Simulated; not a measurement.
**ZnPt$_{3}$**

```
Zn Pt
1.0
     3.89855    0.00000    0.00000
     0.00000    3.89855    0.00000
     0.00000    0.00000    3.89855
Zn Pt
1 3
Direct
  0.00000 0.00000 0.00000
  0.50000 0.50000 0.00000
  0.50000 0.00000 0.50000
  0.00000 0.50000 0.50000
```

Atom numbers follow the list: Zn1, Pt2, Pt3, Pt4.

Structure from Materials Project entry mp-30856 (possibly hypothetical), not relaxed further.

Spin–orbit coupling is left out, though it moves levels of the heavy atoms by tenths of an eV or more.

Methods: DFT, r2SCAN, all-electron LAPW, scalar-relativistic; DFT, r2SCAN, PAW with the program's default frozen-core files, scalar-relativistic.

For LAPW: a Γ-centred 9×9×9 k mesh, Fermi–Dirac smearing of 0.03 eV, basis error target 0.5 meV/atom, no spin polarisation. PAW takes a cutoff of 500 eV at this cell (files made with PBE, cores remade for this functional). The runs share mesh, smearing and spin set-up. Values come from LAPW unless marked.

```yaml
Bader_charges_from_the_PAW_run: Zn1 +0.82, Pt2 -0.27 e
Löwdin_charges_with_0.72_e_of_the_cell_spilling_out_of_the_atomic_basis_so_their_sizes_and_signs_hang_on_that_basis: Zn1 1.03, Pt2 -0.11 e
Pressure_at_this_cell: -0.62 GPa
Volume_per_atom: 100.0 bohr³
```

Give the computed value. Band gap.

none: bands cross the Fermi level, a metal.

Give the computed value. Density of states at the Fermi level (0.2 eV bin).

4.49 states/eV per cell.

Of two timed runs behind this (inputs of 4 atoms), the shorter took 39 s of wall time and the longer 2.6 min, on one thread of Arm Neoverse V2. Launch command: `dft run input.yaml --threads 1 --pin off --max-ram 4096MiB --backend cpu --events-out ev --progress --plain --runs-dir out`. The hosts were shared, and the program was a development build.
